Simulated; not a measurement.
## Ba₂GeSe₄, a database entry at a rescaled volume

```yaml
crystal:
  lattice:
    - [7.07613, 0.00000, 0.00000]
    - [0.00000, 7.17526, 0.00000]
    - [-3.04166, 0.00000, 8.76646]
  atoms:
    - { symbol: Ba, position: [0.28540, 0.25000, 0.07688] }
    - { symbol: Ba, position: [0.71460, 0.75000, 0.92312] }
    - { symbol: Ba, position: [0.21266, 0.25000, 0.54580] }
    - { symbol: Ba, position: [0.78734, 0.75000, 0.45420] }
    - { symbol: Ge, position: [0.79291, 0.25000, 0.71097] }
    - { symbol: Ge, position: [0.20709, 0.75000, 0.28903] }
    - { symbol: Se, position: [0.63161, 0.25000, 0.44204] }
    - { symbol: Se, position: [0.36839, 0.75000, 0.55796] }
    - { symbol: Se, position: [0.98951, 0.49117, 0.22706] }
    - { symbol: Se, position: [0.01049, 0.99117, 0.77294] }
    - { symbol: Se, position: [0.01049, 0.50883, 0.77294] }
    - { symbol: Se, position: [0.98951, 0.00883, 0.22706] }
    - { symbol: Se, position: [0.58570, 0.25000, 0.86643] }
    - { symbol: Se, position: [0.41430, 0.75000, 0.13357] }
```

Method: LDA, no spin polarisation; PAW, plane waves to 420 eV, 4×4×3 Γ-centred mesh, gaussian occupations (width 0.0375 eV), atoms fixed.

(1) What do density and ELF say about some of the short contacts?

(2) What is the formation energy?

(3) What is the band gap?

(4) What is the character of the valence top and the conduction bottom?

(5) Where is the largest force?

Origin: a database entry at a rescaled volume.

Results:

(1) Ge–Se at 2.36 Å: least valence density 0.60 e/Å³ and ELF 0.68 there, a shared, covalent-like contact. Ba–Se at 3.27 Å: least valence density 0.16 e/Å³ and ELF 0.18 there, a closed-shell (ionic or weak) contact. Ba–Ge at 3.76 Å: least valence density 0.06 e/Å³ and ELF 0.04 there, a closed-shell (ionic or weak) contact. Both are smooth PAW fields, read partly inside the augmentation spheres.

(2) -1.35 eV an atom against the elements' usual phases (free molecules for gases, crystals otherwise, with no correction for O₂ or N₂), so it is bound against them; other compounds may still compete. Relaxing would lower it.

(3) The gap is 1.26 eV, direct at the points sampled.

(4) Within 0.7 eV of the edges, the states project mainly on Se p (95 %) below the gap and on Se p (51 %) and Ge s (26 %) above it.

(5) The largest is on Se9 (and as large on other atoms): 0.20 eV/Å, components (0.16, 0.10, 0.05). It makes 20° with the line to a nearest neighbour, Ge6 at 2.36 Å, pointing towards it.

Run time: the run behind this (14 atoms in its input) took 90 s (wall time) on one thread (processor not recorded). The program was a development build.
